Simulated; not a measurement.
SnSb:

```
Sb Sn
1.0
     3.80331    0.00000    0.00000
     0.00000    3.80331    0.00000
     0.00000    0.00000    3.80331
Sb Sn
1 1
Direct
  0.00000 0.00000 0.00000
  0.50000 0.50000 0.50000
```

Measurements of this composition are mostly on another form, of space group No. 166.

| Item | Value |
| --- | --- |
| Program | unnamed code |
| Task | relaxation of cell and atoms |
| Functional | PBEsol |
| Potentials or basis | all-electron LAPW, scalar-relativistic |
| Basis error allowed | 0.001 eV/atom |
| k mesh | 7 × 7 × 7 |
| Occupations | gaussian, width 0.1 eV |
| Spin | no spin polarisation |

At the start: volume 27.51 Å³/atom.

Question: How do energy, volume and symmetry change on relaxing?

Answer: Over 5 steps the energy falls by 11.2 meV/atom and the volume is 26.18 Å³/atom (-4.8 %); space group Pm-3m (No. 221, to 0.05 Å).

The path:
| step | energy change (eV) | largest force (eV/Å) | volume (Å³) |
| --- | --- | --- | --- |
| 1 | 0.0000 | 0.0000 | 55.02 |
| 2 | -0.0213 | 0.0000 | 51.79 |
| 3 | -0.0225 | 0.0000 | 52.43 |
| 4 | -0.0225 | 0.0000 | 52.35 |
| 5 | -0.0225 | 0.0000 | 52.35 |

Final structure:
```yaml
crystal:
  lattice:
    - [3.74094, 0.00000, 0.00000]
    - [0.00000, 3.74094, 0.00000]
    - [0.00000, 0.00000, 3.74094]
  atoms:
    - { symbol: Sb, position: [0.00000, 0.00000, 0.00000] }
    - { symbol: Sn, position: [0.50000, 0.50000, 0.50000] }
```

The PBEsol cell relaxation behind this (2 atoms in its input) took 16 s of wall time on one thread of Arm Neoverse V2, with a peak memory of 0.28 GiB. Launch command: `dft run input.yaml --threads 1 --pin off --max-ram 3072MiB --backend cpu --events-out ev --progress --plain --runs-dir out`. The host was shared, so the time is rough. The program was a development build.
